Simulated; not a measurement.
Defect calculation, host GeSe$_{2}$

Level of theory: DFT PBE, scalar-relativistic, plane waves, PAW. (420 eV cutoff, 2×2×2 k-mesh, Gaussian smearing of 0.01 eV, collinear spin)

Host crystal, relaxed:

```
Ge Se
1.0
    -3.02121    3.02121    4.85142
     3.02121   -3.02121    4.85142
     3.02121    3.02121   -4.85142
Ge Se
2 4
Direct
  0.75000 0.25000 0.50000
  0.00000 0.00000 0.00000
  0.64003 0.62500 0.51503
  0.37500 0.89003 0.01503
  0.87500 0.35997 0.98497
  0.10997 0.12500 0.48497
```

Supercell of 30 atoms, rows in host cell vectors: 1 1 0; 0 2 1; 2 1 2. Atoms relax at the host's cell from a start displaced at random by 0.06 Å near the defect, so other minima may exist. The cell is small, so energies carry finite-size errors of tenths of an eV. The host's Kohn–Sham gap is 1.61 eV. Atoms are taken from and returned to the elements' standard states.

The starting moments were lost, and the run ended without a moment.

The defect is an interstitial at (0.214, 0.536, 0.000) of the host cell.

```json
{"charge": "0", "E_f at the valence band top (eV)": "2.52", "moment (μB)": "0.00", "largest move (Å)": "1.16", "atoms near the site": "1 Se at 1.91 Å, 1 Se at 1.97 Å, 1 Se at 2.03 Å"}
```

(1) Which element is it? Judge by the nearest distance in charge 0 and covalent radii.
A. Au
B. Ti
C. B
D. Ta
E. Ir

Answers

(1) C. The nearest neighbour is Se at 1.91 Å, and the summed covalent radii with Se are 2.56 Å for Au, 2.04 Å for B, 2.61 Å for Ir, 2.90 Å for Ta, 2.80 Å for Ti, so B fits best. Bonds can miss such sums by a tenth of an ångström or more.

This form isn't the usual stable structure of the compound.

Timing: 4 of the runs behind this (inputs of 2 to 30 atoms) took 0.82 to 19 s of wall time each, on 1 to 8 threads of Arm Neoverse V1 (where recorded). Among them: PBE single point, 19 s on 4 threads. Launch command of the longest: `dft run input.yaml --threads 4 --pin off --max-ram 10240MiB --backend cpu --events-out ev --progress --plain --runs-dir out`. Some machines were shared, so the times are rough. The program was a development build.
